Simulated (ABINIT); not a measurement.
NbRh, 4 atoms in the cell. The structure is orthorhombic, space group Pmma (No. 51). The conventional cell has a = 4.510 Å, b = 2.813 Å, c = 4.808 Å, α = 90.00°, β = 90.00°, γ = 90.00°. Around Rh (site symmetry mm2) lie 8 Nb at 2.74 to 2.83 Å and 4 Rh at 2.80 to 2.81 Å. Around Nb (site symmetry mm2) lie 8 Rh at 2.74 to 2.83 Å and 4 Nb at 2.81 to 2.85 Å. 

- Program: ABINIT 10.8.3 (patched build)
- Task: positron lifetime
- Functional: LDA
- Potentials or basis: JTH PAW LDA v2.0
- Cutoff: 435 eV
- k mesh: 4 × 6 × 4
- Occupations: gaussian, width 0.136 eV
- Spin: no spin polarisation
- Electron-positron correlation: Sterne-Kaiser GGA
- Fine-grid cutoff: 870.764 eV

Potentials or basis: JTH PAW LDA v2.0.

The run is started by

```sh
$ abinit run.abi > log 2>&1
```

Hardware: 1 thread of AMD EPYC 9R45 96-Core Processor (Zen 5), on a shared host.

Problem. How long does it take, and how much memory?

Solution. Run time: 37 s on 1 thread of AMD EPYC 9R45 96-Core Processor (Zen 5) (shared host), peak memory 0.12 GiB. Counts: scf iterations 22, mpi ranks 1, k points 36, bands 36, plane waves 1268.
